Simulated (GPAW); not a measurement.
Ag:

```
Ag
1.0
    -1.65565    1.65565    1.65565
     1.65565   -1.65565    1.65565
     1.65565    1.65565   -1.65565
Ag
1
Direct
  0.00000 0.00000 0.00000
```

This isn't the form of Ag at room conditions, which is fcc.

```yaml
Program: GPAW 26.7.0
Task: relaxation of cell and atoms
Functional: PBEsol
Potentials_or_basis: PAW data sets generated in the run's folder for this functional
Cutoff: 600 eV
Basis: pw
k_mesh: 11 × 11 × 11
Occupations: fermi-dirac, width 0.05 eV
Spin: no spin polarisation
```

At the start: pressure -7.3 GPa; volume 18.15 Å³/atom.

Problem. Where does the relaxation end?

Solution. Over 4 steps the energy falls by 33.4 meV/atom and the volume is 16.80 Å³/atom (-7.5 %); space group Im-3m (No. 229, to 0.05 Å).

The path:
```
step  energy change (eV)  largest force (eV/Å)  pressure (GPa)  volume (Å³)
   1              0.0000                0.0000           -7.25        18.15
   2             -0.0229                0.0000           -4.39        17.53
   3             -0.0330                0.0000            0.78        16.68
   4             -0.0334                0.0000           -0.06        16.80
```

Final structure:
```
Ag
1.0
    -1.61342    1.61342    1.61342
     1.61342   -1.61342    1.61342
     1.61342    1.61342   -1.61342
Ag
1
Direct
  0.00000 0.00000 0.00000
```

Caveat: the real-space grid changes only in steps as the cell moves.

The PBEsol cell relaxation behind this took 74 s (wall time) on one thread of Arm Neoverse N1. The host was shared, so the time is rough.
